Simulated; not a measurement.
Level of theory: DFT PBE, scalar-relativistic, plane waves, PAW. Settings: cutoff 420 eV, Γ-centred meshes spaced at most about 0.3 Å⁻¹, and about 0.25 Å⁻¹ or finer for metals (2π included), Gaussian smearing. No spin polarisation.

Each guess is relaxed in cell and atoms at zero pressure, on a coarse mesh first where it starts far from rest and then on a converged one. The steps can't lower the symmetry of the start, but it can rise. Energies are static (0 K, no zero-point motion).

This guess for TeRh isn't its lowest structure:

```yaml
crystal:
  lattice:
    - [0.00000, 2.87972, 2.87972]
    - [2.87972, 0.00000, 2.87972]
    - [2.87972, 2.87972, 0.00000]
  atoms:
    - { symbol: Te, position: [0.00000, 0.00000, 0.00000] }
    - { symbol: Rh, position: [0.75000, 0.75000, 0.75000] }
```

Problem. What does it relax into?

Solution. F-43m at 23.9 Å³/atom → F-43m (zinc blende type) at 25.9 Å³/atom. Conventional cell: a = 5.918 Å. Te is surrounded by 4 Rh at 2.56 Å; around Rh lie 4 Te at 2.56 Å.

```cif
data_structure
_symmetry_space_group_name_H-M 'P 1'
_symmetry_Int_Tables_number 1
_cell_length_a 4.1844
_cell_length_b 4.1844
_cell_length_c 4.1844
_cell_angle_alpha 60.000
_cell_angle_beta 60.000
_cell_angle_gamma 60.000
_cell_volume 51.80
loop_
_atom_site_label
_atom_site_type_symbol
_atom_site_fract_x
_atom_site_fract_y
_atom_site_fract_z
_atom_site_occupancy
Te1 Te 0.00000 0.00000 0.00000 1
Rh1 Rh 0.75000 0.75000 0.75000 1
```

Problem. Compare it with the lowest TeRh structure at this level.

Solution. It lies 237 meV/atom above the lowest of the 4 forms computed, a structure that the Crystallography Open Database (COD) lists, of the nickel arsenide type. Space group P6_3/mmc (No. 194), hexagonal, a = 4.062 Å, c = 5.696 Å. Te is surrounded by 6 Rh at 2.74 Å; Rh has 6 Te at 2.74 Å and 2 Rh at 2.85 Å. That form has 20.3 Å³/atom and no gap on its mesh, nor has the guess's end. Counting Te atoms around Rh (those within 1.25 times the shortest such distance or 1.15 times the sum of covalent radii), the guess's end has Rh 4 and the lowest form has Rh 6.

These runs have no spin–orbit coupling, which can matter for Te. Some structure types and database cells were kept out of the candidates from the start, so a known form may be missing.
